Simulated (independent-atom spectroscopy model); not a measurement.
## Cs₂LiLuCl₆: photon attenuation

Material: Cs₂LiLuCl₆, density 3.745 g/cm³ (from a DFT-relaxed cell). Mixture-rule values, computed from tabulated elemental coefficients (Elam et al. 2002): photoabsorption, coherent and incoherent scattering.

```
hν (keV)  μ/ρ (cm²/g)  half-value layer (mm)  photo (%)  coherent (%)  incoherent (%)
   8.048        200.9                0.00921       98.4           1.5             0.0
      10        149.2                 0.0124       98.3           1.7             0.0
      20        29.44                 0.0629       95.8           3.9             0.3
    23.4        19.31                 0.0958       94.6           4.9             0.5
    54.4        5.613                  0.330       93.1           4.8             2.1
   59.54        4.425                  0.418       92.0           5.3             2.7
    88.1        2.753                  0.672       91.3           4.4             4.3
     150       0.7342                   2.52       78.7           6.4            14.8
     356       0.1487                   12.4       36.6           6.4            57.0
     511       0.1004                   18.4       21.7           4.7            73.6
```
